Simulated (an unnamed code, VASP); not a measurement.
**AlP: VASP beside the unnamed code**

```xyz
4
Lattice="3.8877 0.0000 0.0000 -1.9438 3.3668 0.0000 0.0000 0.0000 6.3807" Properties=species:S:1:pos:R:3 pbc="T T T"
Al    0.0000    2.2446    0.0003
Al    1.9438    1.1223    3.1906
P     0.0000    2.2446    2.3925
P     1.9438    1.1223    5.5829
```

Measurements of this composition are mostly on another form, of space group No. 216.

Alike in both runs: functional PBE; k mesh 9 × 9 × 4; occupations gaussian, width 0.02 eV; no spin polarisation.

The unnamed code relaxed the structure, and its values are those at the end. VASP's run is a single point on that final structure, the one shown.

```csv
,VASP,unnamed code
version,VASP 6.6.1,unnamed code
potentials or method,"VASP PAW PBE potentials, release 64 (Al, P)","scalar-relativistic, plane waves, PAW"
plane-wave cutoff (eV),520,420
valence electrons in the cell,16,16
```

```csv
,VASP,unnamed code,unnamed code less VASP
gap on the k mesh at the Fermi level (eV),2.00,2.00,+0.003
least direct gap on the mesh (eV),2.35,2.35,+0.003
pressure (GPa),-0.1,0.0,+0.09
```

Caveats: an odd mesh through Γ misses points on the zone boundary, where band edges often lie.

Time and hardware:

|  | VASP | unnamed code |
| --- | --- | --- |
| wall time | not given | 19 s |
| run on | 1 core | 1 thread |
| processor | AMD EPYC 9R45 (Zen 5) | Arm Neoverse V1 |
| launch command | `mpirun -np 1 vasp_std > vasp.out` | `dft run input.yaml --threads 1 --pin off --max-ram 2048MiB --backend cpu --events-out ev --progress --plain --runs-dir out` |

Each run was timed once on a shared host, so it is rough. The unnamed code's time covers its whole relaxation, of 4 steps. The unnamed code was a development build. These times show the scale of the cost.
